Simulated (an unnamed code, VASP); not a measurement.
# Sn16HO32 (start site: H_i (bond centre, by O)): VASP beside the unnamed code

Aim: how closely do two programs agree when they are given the same cell, functional and k mesh? The cell is taken from a series of runs on this material, whose earlier steps may have relaxed, scaled, displaced or heated it; both programs get it as it stands.

Method: plane waves, with VASP 6.6.1 beside it; r2SCAN, in the unnamed code.

## Step 1: The starting structure

The cell holds 49 atoms: 16 Sn, 32 O and 1 H. Cell: a = 11.473 Å, b = 11.470 Å, c = 6.731 Å, α = 54.1°, β = 54.1°, γ = 71.9°. It derives from SnO2 (SnO2 (Pnnm)). Nearest the centre at fractional (0.434, 0.441, 0.722): O32 at 1.10 Å, Sn2 at 1.15 Å, H49 at 1.72 Å, O33 at 2.03 Å, O27 at 2.24 Å, O37 at 2.35 Å, O23 at 2.51 Å, Sn13 at 2.56 Å.

Structure file:

```cif
data_structure
_symmetry_space_group_name_H-M 'P 1'
_symmetry_Int_Tables_number 1
_cell_length_a 11.4729
_cell_length_b 11.4703
_cell_length_c 6.7313
_cell_angle_alpha 54.080
_cell_angle_beta 54.062
_cell_angle_gamma 71.858
_cell_volume 580.09
loop_
_atom_site_label
_atom_site_type_symbol
_atom_site_fract_x
_atom_site_fract_y
_atom_site_fract_z
_atom_site_occupancy
Sn1 Sn 0.12101 0.12225 0.25304 1
Sn2 Sn 0.36604 0.36824 0.75650 1
Sn3 Sn 0.99550 0.00106 0.99946 1
Sn4 Sn 0.24466 0.25032 0.49906 1
Sn5 Sn 0.11999 0.62684 0.25072 1
Sn6 Sn 0.36965 0.87648 0.75140 1
Sn7 Sn 0.99734 0.49951 0.00104 1
Sn8 Sn 0.24672 0.74973 0.50165 1
Sn9 Sn 0.61956 0.12573 0.25134 1
Sn10 Sn 0.87075 0.37695 0.74890 1
Sn11 Sn 0.49695 0.99909 0.00187 1
Sn12 Sn 0.75021 0.24624 0.49432 1
Sn13 Sn 0.62826 0.63046 0.23202 1
Sn14 Sn 0.87424 0.87546 0.74657 1
Sn15 Sn 0.49259 0.50392 0.02360 1
Sn16 Sn 0.74624 0.75186 0.49590 1
O17 O 0.99315 0.50334 0.30644 1
O18 O 0.24070 0.24977 0.80843 1
O19 O 0.21725 0.02881 0.75342 1
O20 O 0.46726 0.28097 0.25979 1
O21 O 0.02223 0.22312 0.74296 1
O22 O 0.27435 0.47349 0.24430 1
O23 O 0.24872 0.24621 0.19500 1
O24 O 0.49831 0.99739 0.69678 1
O25 O 0.99429 0.00221 0.30456 1
O26 O 0.24495 0.75153 0.80689 1
O27 O 0.22196 0.52648 0.75959 1
O28 O 0.46997 0.77449 0.26360 1
O29 O 0.02543 0.72107 0.74661 1
O30 O 0.27541 0.97104 0.24668 1
O31 O 0.24971 0.74678 0.19633 1
O32 O 0.51769 0.47878 0.70692 1
O33 O 0.49236 0.50412 0.32187 1
O34 O 0.73287 0.26361 0.80138 1
O35 O 0.71907 0.02670 0.75614 1
O36 O 0.96976 0.27740 0.25476 1
O37 O 0.52503 0.22278 0.74391 1
O38 O 0.77367 0.47143 0.24661 1
O39 O 0.74871 0.24779 0.19146 1
O40 O 0.99834 0.99814 0.69435 1
O41 O 0.49318 0.00332 0.30645 1
O42 O 0.74675 0.75576 0.79635 1
O43 O 0.71552 0.52925 0.76322 1
O44 O 0.96773 0.77930 0.25243 1
O45 O 0.52303 0.72216 0.74695 1
O46 O 0.77342 0.97430 0.24062 1
O47 O 0.75029 0.74777 0.19185 1
O48 O 0.99906 0.49819 0.69523 1
H49 H 0.59073 0.40573 0.72308 1
```

## Step 2: unnamed code: single point, r2SCAN

The unnamed code runs on its default PAW (the set named soft_2) files.

With cell and atoms fixed, the geometry can't cause a difference; cores, projectors, grids and the points listed under the comparison can.

Contents of input.yaml:

```yaml
crystal:
  checkpoint: "../q0_M1.relax.run"
  host: checkpoint
basis:
  ecutwfc: 500
  xc_grid: 2
hamiltonian:
  xc: r2scan
kpoints:
  mp_grid: { grid: [2, 2, 2], shift: [0.5, 0.5, 0.5] }
magnetization:
  spin_polarized: true
  initial_magnetization: 1
  spin_locking: { lock_magnetization: hard }
scf:
  occupations: { method: fermi_dirac, width: 0.01 }
  max_iter: 60
output:
  forces: true
  eigenvalues: true
  charged_corrections:
    epsilon: [4.54, 4.54, 4.85]
    static_epsilon: [13.38, 13.38, 10.24]
    defect_position: [0.433852, 0.441148, 0.721776]
  eigenstates: { localisation: true }
  populations: true
  efg: {}
checkpoint:
  read: "../q0_M1.relax.run"
  write: "../q0_M1.point.run"
  compress: false
  write_wavefunctions: false
  write_every: 100000
```

Command:

```
$ dft run input.yaml --threads 4 --pin off --max-ram 6594MiB --backend cpu --events-out ev --progress --plain --runs-dir out
```

Numbers of over 12 decimals in the logs are rounded to 6 here.

Log:

```text
Warning: This run holds its total moment fixed (magnetization.spin_locking.lock_magnetization: hard) and mixes its density by anderson or broyden (scf.mixing.algorithm, typed or taken by auto). Slabs with a fixed moment have converged under broyden above another state at the same moment, at the default mixing steps and at smaller ones, and under scf.lower_state_search: standard, light or off a state that such a mixer [...]
crystal.checkpoint: the structure is that of <dir>, a `relax` run, at its step 14: its result, under r2scan at a charge of 0 e; 49 atoms read, 0 with a starting moment; crystal.structure_sha256 for this input is
Sn: output.efg is read without spin–orbit coupling, which moves field gradients at and beside such atoms by some per cent and up to a factor of two; PAW files take it under magnetization.noncollinear and magnetization.spin_orbit
Engine: dft, aarch64-unknown-linux-gnu
Pseudopotentials: kind: paw
Pseudopotential: Sn, paw, valence charge 14, recommended cutoff 500 eV (meta_gga), Sn.paw
Pseudopotential: O, paw, valence charge 6, recommended cutoff 500 eV (meta_gga), O.paw
Pseudopotential: H, paw, valence charge 1, recommended cutoff 500 eV (meta_gga), H.paw
Functional definition: r2SCAN
  parameter k0 = 0.174
  parameter k1 = 0.065
  parameter a1 = 4.9479
  exchange = r2scan_x(k0 = k0, k1 = k1, a1 = a1)
  correlation = r2scan_c
Crystal: 49 atoms, lattice volume = 580.091 Å³
Basis set: ecut = 500 eV, 14731 PW (Γ), exchange–correlation on 180×180×100 points (8 copies of the dense FFT grid, shifted against one another)
Bands: 258, of which v1, the nominal top of the filled ones, is band 209 counted from 1 (208 counted from 0)
Symmetry: 1 space group operations
Space group: P1 (ITA 1), of the structure as read, at distance tolerance 8.3e-5 Å
Magnetic group: BNS 1.1 (UNI 1), of the structure as read, at distance tolerance 8.3e-5 Å
k-points: 4 of 8 (time reversal used)
Non-local potential: Sn, projectors of the file, l = 0: 2, l = 1: 2, l = 2: 2, l = 3: 2
Non-local potential: O, projectors of the file, l = 0: 2, l = 1: 2, l = 2: 1
Non-local potential: H, projectors of the file, l = 0: 2, l = 1: 1
PAW form: soft (Blöchl's): semilocal exchange-correlation on the pseudo side does not see the compensation charge
PAW frozen core: Sn, regenerated for the run's functional (the file was generated under x = pbe(κ = 0.804, μ = 0.219515), c = pbe(β = 0.066725))
PAW frozen core: O, regenerated for the run's functional (the file was generated under x = pbe(κ = 0.804, μ = 0.219515), c = pbe(β = 0.066725))
PAW one-centre angular grid: Sn, 590 points (default); XC on 249 of its mesh's 2787 points in the sphere
PAW one-centre angular grid: O, 302 points (default); XC on 160 Gauss nodes
PAW one-centre angular grid: H, 302 points (default); XC on 160 Gauss nodes
Initial density: read from a saved state, or passed on in memory by an earlier SCF of this step, an earlier step, the calling program or the single point that the run made first
Stability of the state it starts from, as read at its close in the collinear treatment: not read, because the mixer in use, unlike msr1, does not test its closes by its own steps (another_mixer); its run was given moments
Starting moments: Σ|m| = 1 μB on 49 of 49 sites; this step starts from the density that it was given
Initial wavefunctions: pseudopotential atomic-orbital guess — the wavefunctions supplied were not used: k-point sampling differs
Functional: x = r2scan, c = r2scan; τ floored in thin density (d = 2e-4 eV/Å³)
iter 1 solved again at ethr=1.27e-6 eV; its pass at ethr=3.10e-3 eV (dr2=5.28e-3 eV) is discarded
SCF iter   1: F=—  HF=-114834.032105 eV  |F-HF|=—  |Δ(HF+E_count)|=         —  Δρ=6.00e-4 (↑6.00e-4 ↓4.63e-4)  dr2=4.22e-3  dr2_τ=5.86e-5  dr2_m=9.82e-4  M=1.000 μB ∫|m|=1.113 μB  β_m=1.20  ethr=1.27e-6  ⟨swp⟩=6.8  Hψ=13526  notcnv=0
preconditioner: auto → Kerker (q_TF=auto, 2.582 Å⁻¹)  [metal: Δε(μ)=0.000 eV  Ē_g=20.870 eV  σ=0.010 eV  W_gap=0.00  n_scr=168 (ndim 8)  ℏωp=31.5 eV  f_vac=0.027  D(μ)=12.50/eV (n_scr^D=68)]
spin=Collinear: Kerker preconditioning applied to the charge; magnetization (m = ρ↑ − ρ↓) channel mixes plain (no charge-response kernel on spin).
SCF iter   2: F=—  HF=-114834.032628 eV  |F-HF|=—  |Δ(HF+E_count)|=   5.24e-4  Δρ=2.36e-4 (↑2.33e-4 ↓2.36e-4)  dr2=3.06e-3  dr2_τ=6.76e-6  dr2_m=1.23e-5  M=1.000 μB ∫|m|=1.111 μB  β_m=1.20  ethr=1.01e-6  ⟨swp⟩=2.2  Hψ=3469  notcnv=0  κ⁻¹=1.0e0(r=1)
[...]
k-point 2 ↑: bands = [... 205 lower, 8.2725, 8.5332, 8.6473, 12.4186, 12.5371, 14.1970, 14.3350, 14.3709, ... 45 higher]
  k-point 3 ↓: bands = [... 205 lower, 8.2998, 8.5619, 8.6748, 12.4956, 12.5974, 14.2772, 14.4053, 14.4387, ... 45 higher]
--- Löwdin populations: 49 sites ---
  site symbol       q [e]    m [muB]
     0     Sn     12.1799     0.0298
     1     Sn     12.1962     0.0477
     2     Sn     12.1789     0.0248
     3     Sn     12.1853     0.0336
     4      O      6.8495     0.0144
     5      O      6.8507     0.0142
     6      O      6.8515     0.0124
     7      O      6.8569     0.0139
     8      O      6.8508     0.0123
     9      O      6.8483     0.0141
    10      O      6.8480     0.0147
    11      O      6.8505     0.0140
    12     Sn     12.1880     0.0307
    13     Sn     12.1880     0.0307
    14     Sn     12.1907     0.0346
    15     Sn     12.1886     0.0308
    16      O      6.8522     0.0126
    17      O      6.8525     0.0136
    18      O      6.8510     0.0132
    19      O      6.8510     0.0132
    20      O      6.8508     0.0133
    21      O      6.8508     0.0133
    22      O      6.8529     0.0131
    23      O      6.7090     0.0135
[...]
41      O      6.8507     0.0142
    42      O      6.8569     0.0139
    43      O      6.8515     0.0124
    44      O      6.8483     0.0141
    45      O      6.8508     0.0123
    46      O      6.8480     0.0147
    47      O      6.8505     0.0140
    48      H      0.6186     0.0020
  spilling = 0.005359 (of n_electrons = 417.000000)
```

Elapsed: 5.6 min, on 4 threads of Arm Neoverse N1, shared host; peak memory 4.4 GiB.

## Step 3: VASP: single point, r2SCAN

The same cell, functional, mesh and smearing now go to VASP, with its own data sets.

Lines of VASP's logs that name or quote its potential files are left out.

Contents of INCAR:

```
SYSTEM = Sn16HO32
PREC = Accurate
ENCUT = 580
EDIFF = 1E-06
NELM = 200
ISMEAR = -1
SIGMA = 0.01
LREAL = Auto
ALGO = Normal
METAGGA = R2SCAN
LASPH = .TRUE.
NBANDS = 248
ISPIN = 2
MAGMOM = 0.01 0.01 0.01 0.01 0.01 0.01 0.01 0.01 0.01 0.01 0.01 0.01 0.01 0.01 0.01 0.01 0.01 0.01 0.01 0.01 0.01 0.01 0.01 0.01 0.01 0.01 0.01 0.01 0.01 0.01 0.01 0.01 0.02 0.01 0.01 0.01 0.01 0.01 0.01 0.01 0.01 0.01 0.01 0.01 0.01 0.01 0.01 0.01 0
LORBIT = 11
LWAVE = .FALSE.
LCHARG = .FALSE.
ISIF = 2
ISYM = 0
NUPDOWN = 1
GGA_COMPAT = .FALSE.
LMIXTAU = .TRUE.
KPAR = 4
```

Contents of POSCAR:

```
Sn16HO32
1.0
    0.0000000000      9.5211434572      6.4012401533
    9.5179364018      0.0000000000      6.4012401533
    4.7589682009      4.7605717286      0.0000000000
Sn O H
16 32 1
Direct
    0.1210128769      0.1222536455      0.2530441588
    0.3660385734      0.3682385543      0.7565010267
    0.9954962942      0.0010550011      0.9994582834
    0.2446578872      0.2503151815      0.4990560769
    0.1199895670      0.6268418333      0.2507187324
    0.3696537793      0.8764844995      0.7514036148
    0.9973434313      0.4995125204      0.0010355479
    0.2467213967      0.7497294045      0.5016498291
    0.6195585461      0.1257339453      0.2513368097
    0.8707465812      0.3769455318      0.7489041862
    0.4969533887      0.9990852878      0.0018697803
    0.7502065675      0.2462424724      0.4943168299
    0.6282589273      0.6304561798      0.2320206172
    0.8742429998      0.8754645441      0.7465704761
    0.4925930912      0.5039186201      0.0235964960
    0.7462369805      0.7518647348      0.4958965382
    0.9931539432      0.5033363906      0.3064406857
    0.2406971301      0.2497677179      0.8084307132
    0.2172462547      0.0288144551      0.7534200216
    0.4672609162      0.2809663808      0.2597948556
    0.0222325408      0.2231245912      0.7429611690
    0.2743528553      0.4734939989      0.2443046860
    0.2487229842      0.2462102437      0.1950006860
    0.4983126708      0.9973919917      0.6967791960
    0.9942907202      0.0022124747      0.3045580456
    0.2449499642      0.7515330062      0.8068914386
    0.2219590518      0.5264849610      0.7595940458
    0.4699716769      0.7744867908      0.2635986027
    0.0254333010      0.7210653811      0.7466140397
    0.2754053145      0.9710356450      0.2466780913
    0.2497084444      0.7467807780      0.1963292362
    0.5176937550      0.4787826886      0.7069170720
    0.4923596422      0.5041206652      0.3218665066
    0.7328666579      0.2636118132      0.8013805256
    0.7190709581      0.0267004157      0.7561358716
    0.9697574449      0.2774024863      0.2547556693
    0.5250251497      0.2227771014      0.7439052719
    0.7736707757      0.4714271873      0.2466114225
    0.7487106671      0.2477879736      0.1914567725
    0.9983410217      0.9981430969      0.6943523186
    0.4931797059      0.0033152167      0.3064545396
    0.7467500751      0.7557604372      0.7963479171
    0.7155218821      0.5292462632      0.7632181263
    0.9677340553      0.7793033177      0.2524331116
    0.5230320239      0.7221586058      0.7469462121
    0.7734181767      0.9743010849      0.2406171103
    0.7502932861      0.7477710644      0.1918467122
    0.9990573335      0.4981891181      0.6952266283
    0.5907250484      0.4057259709      0.7230765894
```

Contents of KPOINTS:

```
Points of the shifted mesh
8
Reciprocal
 0.2500000000  0.2500000000  0.2500000000 1
 0.2500000000  0.2500000000  0.7500000000 1
 0.2500000000  0.7500000000  0.2500000000 1
 0.2500000000  0.7500000000  0.7500000000 1
 0.7500000000  0.2500000000  0.2500000000 1
 0.7500000000  0.2500000000  0.7500000000 1
 0.7500000000  0.7500000000  0.2500000000 1
 0.7500000000  0.7500000000  0.7500000000 1
```

Potentials, in the order of the species: Sn_d, O and H (PBE family, release 64).

Command:

```
$ mpirun -np 8 vasp_std
```

Log:

```text
[banner, memory and clock lines left out]
running    8 mpi-ranks, on    1 nodes
[...]
|                                                                             |
|           W    W    AA    RRRRR   N    N  II  N    N   GGGG   !!!           |
|           W    W   A  A   R    R  NN   N  II  NN   N  G    G  !!!           |
|           W    W  A    A  R    R  N N  N  II  N N  N  G       !!!           |
|           W WW W  AAAAAA  RRRRR   N  N N  II  N  N N  G  GGG   !            |
|           WW  WW  A    A  R   R   N   NN  II  N   NN  G    G                |
|           W    W  A    A  R    R  N    N  II  N    N   GGGG   !!!           |
|                                                                             |
|     For optimal performance we recommend to set                             |
|       NCORE = 2 up to number-of-cores-per-socket                            |
|     NCORE specifies how many cores store one orbital (NPAR=cpu/NCORE).      |
|     This setting can greatly improve the performance of VASP for DFT.       |
[...]
|                                                                             |
|     You enforced a specific xc type in the INCAR file but a different       |
|     [... a line on the potential file left out ...]
|     I HOPE YOU KNOW WHAT YOU ARE DOING!                                     |
|                                                                             |

 LDA part: xc-table for (None), standard interpolation
 POSCAR, INCAR and KPOINTS ok, starting setup
[...]
entering main loop
       N       E                     dE             d eps       ncg     rms          rms(c)
DAV:   1     0.914498023697E+04    0.91450E+04   -0.17245E+05  8024   0.291E+03
DAV:   2     0.167406544132E+04   -0.74709E+04   -0.71213E+04  7936   0.922E+02
DAV:   3    -0.522932666450E+03   -0.21970E+04   -0.20748E+04  8272   0.367E+02
DAV:   4    -0.815241158782E+03   -0.29231E+03   -0.28557E+03  9288   0.141E+02
[...]
DAV:  22    -0.679203298500E+03   -0.20181E-04   -0.35851E-06  6512   0.741E-03    0.176E-03
DAV:  23    -0.679203303575E+03   -0.50754E-05   -0.33776E-06  6584   0.711E-03    0.752E-04
DAV:  24    -0.679203303985E+03   -0.40918E-06   -0.25854E-07  4632   0.236E-03
   1 F= -.67920330E+03 E0= -.67920157E+03  d E =-.346603E-02  mag=     1.0000
```

Hardware: 8 MPI ranks of Intel Xeon Platinum 8488C (Sapphire Rapids), shared host.

OUTCAR, selected parts (step 3):

```text
 POSITION                                       TOTAL-FORCE (eV/Angst)
 -----------------------------------------------------------------------------------
      2.36783      2.35682      1.55721        -0.004229     -0.003179      0.060642
      7.10504      7.08648      4.70028         0.007440      0.004765      0.094206
      4.76643     14.23626      6.37916         0.002809      0.000397     -0.003341
      4.75748      4.70522      3.16844         0.002186     -0.004007      0.033206
      7.15940      2.33600      4.78065        -0.022511      0.024537     -0.013290
     11.91823      7.09664      7.97683        -0.022475      0.023553      0.015383
      4.75926      9.50078      9.58173        -0.006971      0.002541     -0.001312
      9.52321      4.73721      6.37852        -0.022933      0.023167     -0.003285
      2.39283      7.09541      4.77080         0.025053     -0.017364      0.011525
      7.15175     11.85572      7.98678         0.029897     -0.018818     -0.011408
      9.51813      4.74047      9.57650        -0.002683     -0.000827      0.011046
      4.69616      9.49606      6.37851         0.018151     -0.019965     -0.006281
      7.10482      7.08629      8.05734         0.013852      0.017813     -0.097239
     11.88552     11.87790     11.20030        -0.000860     -0.001733     -0.061800
[...]
-----------------------------------------------------------------------------------
    total drift:                                0.008903      0.014438     -0.016751

  FREE ENERGIE OF THE ION-ELECTRON SYSTEM (eV)
  ---------------------------------------------------
  free  energy   TOTEN  =      -679.2033039846 eV

  energy  without entropy=     -679.1998379589  energy(sigma->0) =     -679.20157097

 magnetization (x)
# of ion       s       p       d       tot
------------------------------------------
    1        0.022   0.002   0.000   0.024
    2        0.037   0.003   0.000   0.040
    3        0.018   0.002  -0.000   0.020
    4        0.025   0.002  -0.000   0.028
    5        0.024   0.002   0.000   0.026
    6        0.024   0.002   0.000   0.026
    7        0.026   0.002  -0.000   0.029
    8        0.023   0.002  -0.000   0.025
    9        0.028   0.002   0.000   0.029
   10        0.028   0.002   0.000   0.029
   11        0.026   0.002  -0.000   0.029
   12        0.028   0.003  -0.000   0.031
   13        0.037   0.003   0.000   0.040
[...]
--------------------------------------------------
tot          0.617   0.269   0.000   0.886

[... 2 further parts left out ...]
```

The run ends at a pressure of 4.52 GPa, with forces up to 0.13 eV/Å.

## Step 4: Side by side

Known differences besides the potentials themselves: VASP starts from the moments at which the unnamed code ended; VASP keeps PBE cores, the unnamed code makes them for the functional; the cutoff is 500 eV in the unnamed code and 580 eV in VASP (PREC = Accurate, projectors in real space). Total energies have different zeros and are not compared.

Compared:

```
                             quantity  unnamed  VASP  difference
total moment, fixed by the input (μB)    1.00  1.00        0.00
```

Forces on 9 of the 49 atoms, those with the largest forces and the largest differences (eV/Å; atoms numbered as in POSCAR):

```
atom        unnamed x, y, z           VASP x, y, z
Sn13  -0.004, 0.008, -0.057   0.014, 0.018, -0.097
 O20  -0.051, 0.049, -0.045  -0.074, 0.068, -0.041
 O22  0.058, -0.064, -0.046  0.077, -0.093, -0.057
 O32   -0.019, 0.005, 0.000   0.040, -0.075, 0.000
 O35  -0.057, 0.054, -0.006  -0.073, 0.077, -0.011
 O36   -0.055, 0.054, 0.005   -0.074, 0.078, 0.011
 O43   -0.052, 0.049, 0.047   -0.076, 0.068, 0.044
 O45   0.058, -0.063, 0.046   0.076, -0.092, 0.058
 H49   0.020, -0.016, 0.001   -0.076, 0.104, 0.001
```

The forces differ by 21 meV/Å r.m.s., which is 56.7 % of the r.m.s. force of 0.038 eV/Å (both taken over all components).

## Step 5: Results

| Item | Value |
| --- | --- |
| r.m.s. force difference (single point, r2SCAN) | 21 meV/Å |

The r.m.s. force difference is 21 meV/Å (single point, r2SCAN), beyond the 12 meV/Å picked in this series as the mark of a large difference. What causes the difference of the single point, r2SCAN pair stays open here. Such differences can come from data sets, numerical settings and the points named under the comparisons, not from the functional's error against experiment.

[Lines on the potential files, build, host, timing and source positions are cut from VASP's logs without a mark.]

[Logs are printed without paths, hosts, clocks, repeated set-up lines and the standing remarks that a program may print on its own settings, such as how far it seeks lower states.]

[Hosts, paths, dates, database ids (printed as entryN), source tags and the programs' standing remarks are cut or masked in the printed files.]

[VASP runs that did not converge can be left out without a line of their own.]
